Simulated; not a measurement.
Bi: the effect of functional

Bi:

```
Bi
1.0
     3.25982    0.00000    0.00000
     0.00000    3.24298    0.00000
    -0.08099    0.00000    6.48656
Bi
2
Direct
  0.54425 0.00000 0.74958
  0.45575 0.00000 0.25042
```

This isn't the form of Bi at room conditions, which is rhombohedral.

The cell isn't the ideal one: volume scaled by 1.02.

Alike in all runs:

```yaml
Program: an electronic-structure code
Task: single point
Potentials_or_basis: all-electron LAPW, scalar-relativistic
Cutoff: 185 eV (chosen from the basis error)
Basis_error_allowed: 0.001 eV/atom
k_mesh: 8 × 8 × 4
Occupations: fermi-dirac, width 0.05 eV
Spin: no spin polarisation
```

| functional | pressure (GPa) | largest force (eV/Å) |
| --- | --- | --- |
| LDA | ? | ? |
| PBEsol | -1.4 | 0.01 |
| r2SCAN | 0.1 | 0.03 |

What does the run with functional LDA give?

Pressure -2.6 GPa; largest force 0.02 eV/Å.

Runs at the PBE level aren't shown here.

Timing: 3 timed runs behind this (inputs of 2 atoms) needed 19 to 25 s of wall time each, on one thread of Intel Xeon Platinum 8488C (Sapphire Rapids). The hosts were shared, so the times are rough. The program was a development build.
